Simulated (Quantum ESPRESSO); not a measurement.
Set up this calculation in Quantum ESPRESSO 7.5, as the native input.

* Task: single point
* Functional: PBE
* Potentials or basis: SSSP 1.3 efficiency PBE
* Cutoff: 816 eV
* Density cutoff: 6531 eV
* k mesh: 7 × 7 × 7
* Occupations: fermi-dirac, width 0.05 eV
* Spin: no spin polarisation
* Mixing beta: 0.5
* Most SCF iterations: 120
* SCF threshold: 4e-10 Ry

Crystal: SnSb.

```
CELL_PARAMETERS angstrom
0.00000 3.45923 3.45923
3.45923 0.00000 3.45923
3.45923 3.45923 0.00000
ATOMIC_POSITIONS crystal
Sb 0.25000 0.25000 0.25000
Sn 0.00000 0.00000 0.00000
```

Measurements of this composition are mostly on another form, of space group No. 166.

The input as run:

pw.in

```
&CONTROL
  calculation = 'scf'
  prefix = 'pwscf'
  outdir = './tmp'
  pseudo_dir = './pseudo'
  tprnfor = .true.
  tstress = .true.
  disk_io = 'low'
/
&SYSTEM
  ibrav = 0
  nat = 2
  ntyp = 2
  ecutwfc = 60
  ecutrho = 480
  nbnd = 22
  occupations = 'smearing'
  smearing = 'fd'
  degauss = 0.00367493
/
&ELECTRONS
  conv_thr = 4d-10
  electron_maxstep = 120
  mixing_beta = 0.5
/
ATOMIC_SPECIES
Sb   121.7600 sb_pbe_v1.4.uspp.F.UPF
Sn   118.7100 Sn_pbe_v1.uspp.F.UPF
CELL_PARAMETERS angstrom
   0.0000000000    3.4592260000    3.4592260000
   3.4592260000    0.0000000000    3.4592260000
   3.4592260000    3.4592260000    0.0000000000
ATOMIC_POSITIONS crystal
Sb     0.2500000000    0.2500000000    0.2500000000
Sn     0.0000000000    0.0000000000    0.0000000000
K_POINTS automatic
7 7 7 0 0 0
```

pp_density.in

```
&INPUTPP
  prefix = 'pwscf'
  outdir = './tmp'
  filplot = 'density.dat'
  plot_num = 0
/
&PLOT
  nfile = 1
  filepp(1) = 'density.dat'
  iflag = 3
  output_format = 6
  fileout = 'density.cube'
/
```

pp_potential.in

```
&INPUTPP
  prefix = 'pwscf'
  outdir = './tmp'
  filplot = 'potential.dat'
  plot_num = 11
/
&PLOT
  nfile = 1
  filepp(1) = 'potential.dat'
  iflag = 3
  output_format = 6
  fileout = 'potential.cube'
/
```

Potentials or basis: SSSP 1.3 efficiency PBE.

Command:

```sh
$ OMP_NUM_THREADS=1 pw.x -in pw.in > pw.out
$ OMP_NUM_THREADS=1 pp.x -in pp_density.in > pp_density.out
$ OMP_NUM_THREADS=1 pp.x -in pp_potential.in > pp_potential.out
```

It gave:

```yaml
Pressure: -0.4 GPa
Band_gap_on_the_k_mesh: none (metal or under the smearing width)
```

Run time: 58 s on 1 thread of AMD EPYC 9R14 (Zen 4), on a shared host, peak memory 0.42 GiB.
